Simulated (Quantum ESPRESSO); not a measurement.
Rh in Quantum ESPRESSO: the effect of functional

The system is Rh.

```
CELL_PARAMETERS angstrom
0.00000 1.89785 1.89785
1.89785 0.00000 1.89785
1.89785 1.89785 0.00000
ATOMIC_POSITIONS crystal
Rh 0.00000 0.00000 0.00000
```

Alike in all runs:

- Program: Quantum ESPRESSO 7.5
- Task: band structure
- Potentials or basis: SG15 PBE 1.2
- Cutoff: 952 eV
- Density cutoff: 3810 eV
- k mesh: 12 × 12 × 12
- Occupations: fermi-dirac, width 0.05 eV
- Spin: no spin polarisation

| functional | pressure (GPa) |
| --- | --- |
| LDA | -11.3 |
| PBEsol | -4.2 |
| RPBE | 12.8 |
| AM05 | ? |
| EV93PW91 | 36.2 |

Task: What does the run with functional AM05 give?

Result: Pressure -5.7 GPa.

Caveats: the potentials were made for another functional, which shifts forces and pressure; the potentials were made for a functional far from this one (some runs); the pressure on the cell as given is tens of GPa (some runs).

Runs at the PBE level aren't shown here.

Wall times: PBEsol band structure, 23 s; AM05 band structure, 23 s; RPBE band structure, 23 s; EV93PW91 band structure, 23 s; LDA band structure, 24 s. They ran on one thread of Arm Neoverse V1. Each time covers all that its run computed. The hosts were shared with other jobs.
